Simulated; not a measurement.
The calculation used DFT PBE, scalar-relativistic, plane waves, PAW. All cells share a 420 eV cutoff and Γ-centred k meshes spaced at most about 0.3 Å⁻¹ (2π included). No spin polarisation.

All energies are static (0 K, no zero-point motion).

Task: Which of these relaxed structures of CaHCl is the lowest in energy?
1.

```cif
data_structure
_symmetry_space_group_name_H-M 'I4/mmm'
_symmetry_Int_Tables_number 139
_cell_length_a 3.6454
_cell_length_b 3.6454
_cell_length_c 17.3613
_cell_angle_alpha 90.000
_cell_angle_beta 90.000
_cell_angle_gamma 90.000
_cell_volume 230.71
loop_
_atom_site_label
_atom_site_type_symbol
_atom_site_symmetry_multiplicity
_atom_site_Wyckoff_symbol
_atom_site_fract_x
_atom_site_fract_y
_atom_site_fract_z
_atom_site_occupancy
Ca1 Ca 4 e 0.50000 0.50000 0.08844 1
H1 H 4 c 0.50000 0.00000 0.00000 1
Cl1 Cl 4 e 0.50000 0.50000 0.34228 1
```

2.

```cif
data_structure
_symmetry_space_group_name_H-M 'C2/m'
_symmetry_Int_Tables_number 12
_cell_length_a 9.6357
_cell_length_b 3.9375
_cell_length_c 6.8679
_cell_angle_alpha 90.000
_cell_angle_beta 106.734
_cell_angle_gamma 90.000
_cell_volume 249.54
loop_
_atom_site_label
_atom_site_type_symbol
_atom_site_symmetry_multiplicity
_atom_site_Wyckoff_symbol
_atom_site_fract_x
_atom_site_fract_y
_atom_site_fract_z
_atom_site_occupancy
Ca1 Ca 4 i 0.79664 0.00000 0.23146 1
H1 H 4 i 0.83018 0.50000 0.09832 1
Cl1 Cl 4 i 0.60717 0.50000 0.33228 1
```

Result: 2. The other, cell 1, lies 49 meV/atom higher. Forms: cell 2 C2/m; cell 1 I4/mmm. Counting Cl or H atoms around Ca (for each partner element, those within 1.25 times its shortest distance or 1.15 times the sum of covalent radii, where it is the nearest in units of that sum or under 1.3): cell 2 has Ca 7; cell 1 has Ca 8. Both come from invented guesses. The lowest form computed isn't among them: it has space group P4/nmm (No. 129), 18.1 Å³/atom, is reached from a cell as deposited in COD and lies 61 meV/atom below the best shown.

Weakly bound directions are ill-defined at this level, which has no dispersion term (I4/mmm), and this can change margins and order among such cells. With hydrogen, zero-point motion can shift such differences by 10 meV/atom or more. Cells relaxed within their symmetry can be saddle points. Some structure types and database cells were kept out of the candidates from the start, so a known form may be missing.
